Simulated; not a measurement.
## In₃GaN₄: moving N off its site

In₃GaN₄, P3m1, a = 3.447 Å, c = 11.235 Å. The structure is a Materials Project entry; whether it is the stable form wasn't checked. The program: PBEsol, PAW, 420 eV, Γ-centred 12×12×4 mesh on 8 atoms, Gaussian smearing 0.15 eV; no spin polarisation.

```yaml
crystal:
  lattice:
    - [3.44675, 0.00000, 0.00000]
    - [-1.72337, 2.98497, 0.00000]
    - [0.00000, 0.00000, 11.23484]
  atoms:
    - { symbol: In, position: [0.00000, 0.00000, 0.74934] }
    - { symbol: In, position: [0.33333, 0.66667, 0.00865] }
    - { symbol: In, position: [0.33333, 0.66667, 0.48983] }
    - { symbol: Ga, position: [0.00000, 0.00000, 0.24688] }
    - { symbol: N, position: [0.00000, 0.00000, 0.07510] }
    - { symbol: N, position: [0.00000, 0.00000, 0.55781] }
    - { symbol: N, position: [0.33333, 0.66667, 0.29610] }
    - { symbol: N, position: [0.33333, 0.66667, 0.81709] }
```

Atom 7 (N) moves by x along the unit vector (0.000, -0.625, -0.780), with its periodic images; all else is held. y is the free energy of the cell over the start, F the force along the path summed over the moved atoms.

```tsv
x (Å)	y (meV)	F (eV/Å)
-0.3000	?	?
-0.2250	302.0	2.76
-0.1500	132.0	1.78
-0.0750	32.6	0.87
0.0000	0.0	0.00
0.0750	32.4	-0.87
0.1500	130.6	-1.76
0.2250	297.6	-2.71
0.2625	408.6	-3.22
0.3000	539.1	-3.75
```

Q: Fit y = c2 x² + c3 x³ + c4 x⁴ to the energies of the other rows, give the force constant, and predict energy and force of the missing row.

A: Least squares on the rows shown. y = 5761.8 x² − 193.13 x³ + 3176.9 x⁴. The force constant is 2 c2 = 11.5 eV/Å² (for all images moving together, not for a lone atom). The force −dy/dx at the missing row is 3.85 eV/Å (computed 3.82). At x = -0.3000 the fit asked for gives 549.5 meV. The run gave 548.0 meV, so the fit is 1.5 meV too high, a small miss on the scale of the series.

Cost: 10 of the runs behind this (PBEsol single point; inputs of 8 atoms) took 23 to 45 s of wall time each (median 32 s), on 2 threads of Arm Neoverse V1 or Arm Neoverse V2. Launch command: `dft run input.yaml --threads 2 --pin off --max-ram 5120MiB --backend cpu --events-out ev --progress --plain --runs-dir out`. The hosts were shared, so the times are rough. The program was a development build.
